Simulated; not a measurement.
**RbSbWO6: do the settings matter for the field gradients?**

This input was run with an electronic-structure code:

```yaml
crystal:
  lattice:
    - [-3.651753, 5.242286, 3.708256]
    - [3.651753, -5.242286, 3.708256]
    - [3.651753, 5.242286, -3.708256]
  atoms:
    - { symbol: Rb, position: [0.3929515, 0.78507, 0.1078815] }
    - { symbol: Rb, position: [0.6771885, 0.28507, 0.8921185] }
    - { symbol: Sb, position: [0.0011325, 0.5011325, 0.5] }
    - { symbol: Sb, position: [0.0011325, 0.0011325, 0.0] }
    - { symbol: W, position: [0.0028455, 0.002273, 0.5005725] }
    - { symbol: W, position: [0.5017005, 0.502273, 0.4994275] }
    - { symbol: O, position: [0.9237595, 0.2481485, 0.175611] }
    - { symbol: O, position: [0.3096655, 0.250619, 0.5590465] }
    - { symbol: O, position: [0.3202685, 0.252623, 0.1880735] }
    - { symbol: O, position: [0.9348715, 0.246718, 0.5656545] }
    - { symbol: O, position: [0.9348715, 0.869217, 0.1881535] }
    - { symbol: O, position: [0.3202685, 0.632195, 0.5676455] }
    - { symbol: O, position: [0.0725375, 0.7481485, 0.824389] }
    - { symbol: O, position: [0.6915725, 0.750619, 0.4409535] }
    - { symbol: O, position: [0.6810635, 0.746718, 0.8118465] }
    - { symbol: O, position: [0.0645495, 0.752623, 0.4323545] }
    - { symbol: O, position: [0.0645495, 0.132195, 0.8119265] }
    - { symbol: O, position: [0.6810635, 0.369217, 0.4343455] }
kpoints:
  mp_grid: { grid: [4, 4, 4] }
scf:
  occupations: { method: fermi_dirac, width: 0.02 }
  convergence: { dr2_threshold: 1.0e-08 }
  lower_state_search: light
hamiltonian:
  xc: pbe
  pseudopotentials: { kind: paw }
output:
  forces: true
  stress: true
  populations: true
  efg:
    quadrupole_moments_barn: { Rb: 0.1335, Sb: -0.543, O: -0.02558 }
    contact_densities: true
  write_density: true
  write_potential: true
  elf: true
  volumetric_format: npy
```

```sh
dft run input.yaml --threads 1 --pin off --max-ram 2560MiB --backend cpu --events-out ev --progress --plain --runs-dir out
```

It converged. Of its output the block on the nuclei alone is shown, without the SCF iterations, energies, forces and stress (one atom of each set):

```
--- PAW observables at the nuclei: V_zz in 10²¹ V/m², potentials from the cell's mean, atoms counted from 1 ---
  atom   1  Rb V_zz =    -0.745122   η = 0.6950   by run symmetry: allowed   C_q = -2.4053 MHz
            electrostatic potential = -5307.841957 V   contact ρ = 361968.000647 e/Å³
  atom   3  Sb V_zz =    -5.174226   η = 0.5531   by run symmetry: allowed   C_q = +67.9359 MHz
            electrostatic potential = -8405.694102 V   contact ρ = 1349942.334499 e/Å³
  atom   5  W  V_zz =    +9.440047   η = 0.8878   by run symmetry: allowed
            electrostatic potential = -14798.988668 V   contact ρ = 8822122.123687 e/Å³
  atom   7  O  V_zz =   +11.715292   η = 0.7279   by run symmetry: allowed   C_q = -7.2462 MHz
            electrostatic potential = -623.287042 V   contact ρ = 2158.065281 e/Å³
  atom   8  O  V_zz =    +3.464146   η = 0.2106   by run symmetry: allowed   C_q = -2.1426 MHz
            electrostatic potential = -622.799139 V   contact ρ = 2157.533442 e/Å³
  atom   9  O  V_zz =    +8.087355   η = 0.2125   by run symmetry: allowed   C_q = -5.0022 MHz
            electrostatic potential = -623.017928 V   contact ρ = 2157.856570 e/Å³
  atom  10  O  V_zz =    +8.138991   η = 0.1977   by run symmetry: allowed   C_q = -5.0341 MHz
            electrostatic potential = -623.034233 V   contact ρ = 2157.773063 e/Å³
```

Problem. Can these gradients be trusted, and how do they compare with a run on standard settings?

Solution. They agree with the standard run. Against the standard input the change is `scf.convergence.dr2_threshold`: not typed → 1e-08; `scf.lower_state_search`: not typed → light. A site carries the number of its first atom; V_zz in 10²¹ V/m².

| site | atom | V_zz standard | η standard | V_zz here | η here |
| --- | --- | --- | --- | --- | --- |
| Rb | 1 | -0.75 | 0.69 | -0.75 | 0.69 |
| Sb | 3 | -5.17 | 0.55 | -5.17 | 0.55 |
| W | 5 | 9.44 | 0.89 | 9.44 | 0.89 |
| O7 | 7 | 11.72 | 0.73 | 11.72 | 0.73 |
| O8 | 8 | 3.46 | 0.21 | 3.46 | 0.21 |
| O9 | 9 | 8.09 | 0.21 | 8.09 | 0.21 |
| O10 | 10 | 8.14 | 0.20 | 8.14 | 0.20 |

All printed values agree. SCF iterations: 9 and 10. New warnings: stress scf threshold loose.

On the reference run: The largest force is 0.7 eV/Å, so the atoms aren't at the calculated equilibrium and relaxing them would move these values. Without spin–orbit coupling the gradients at and beside W can be off by some per cent, at some sites by more. With these PAW files V_zz is typically within 2 to 3 % of all-electron values, but misses above 10 % occur on Sb.

Cost: of two timed runs behind this (inputs of 18 atoms), the shorter needed 72 s of wall time and the longer 83 s, on one thread of AMD EPYC 7R43 (Zen 3). The hosts were shared with other jobs. The program was a development build.
